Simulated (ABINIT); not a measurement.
Input of an ABINIT 10.8.3 (patched build) run:

run.abi

```
pp_dirpath "./"
pseudos "Ta.GGA_PBE-JTH.xml, F.GGA_PBE-JTH.xml"

acell 3.9012 3.9012 3.9012 Angstrom
rprim
     1.0000000000     0.0000000000     0.0000000000
     0.0000000000     1.0000000000     0.0000000000
     0.0000000000     0.0000000000     1.0000000000
ntypat 2
znucl 73 9
natom 4
typat 1 2 2 2
xcart
    -0.0452539200    -0.0278311608    -0.0057698748
    -0.0072055164    -0.0422734032     1.9754311380
    -0.0153473208     1.9769135940     0.0354931176
     1.9171081980    -0.0591851052     0.0300782520 Angstrom
chkprim 0
chksymtnons 0
tolsym 1.0e-6

ecut 23.0
pawecutdg 45.0
pawovlp 30

kptopt 1
ngkpt 7 7 7
nshiftk 1
shiftk 0.0 0.0 0.0

ixc 11

nband 21
occopt 3
tsmear 0.05 eV

nstep 100
tolvrs 1.0e-9

iomode 3
prtwf 0
prteig 0
prtebands 0
enunit 1
prtden 1
prtvha 1
prtvclmb 1
prtpot 1
```

Potentials or basis: JTH PAW PBE v2.0.

The run is started by

```console
$ abinit run.abi > log 2>&1
```

Question: Predict the largest force.

Answer: 2.360 eV/Å.

Question: What does it give for the pressure?

Answer: 25.7 GPa.

Question: Predict the band gap on the k mesh.

Answer: None (metal or under the smearing width).

Forces on the atoms (eV/Å):
```
Ta   0.612  1.857  1.322
F   -0.112  0.065 -1.114
F   -0.093 -2.046 -0.111
F   -0.408  0.125 -0.097
```

Caveat: the atomic spheres overlap. The run has no spin-orbit coupling, so splittings on Ta are missing.

Run time: the PBE single point behind this (4 atoms in its input) took 4.7 min on one thread of Arm Neoverse V2. The host was shared, so the time is rough.
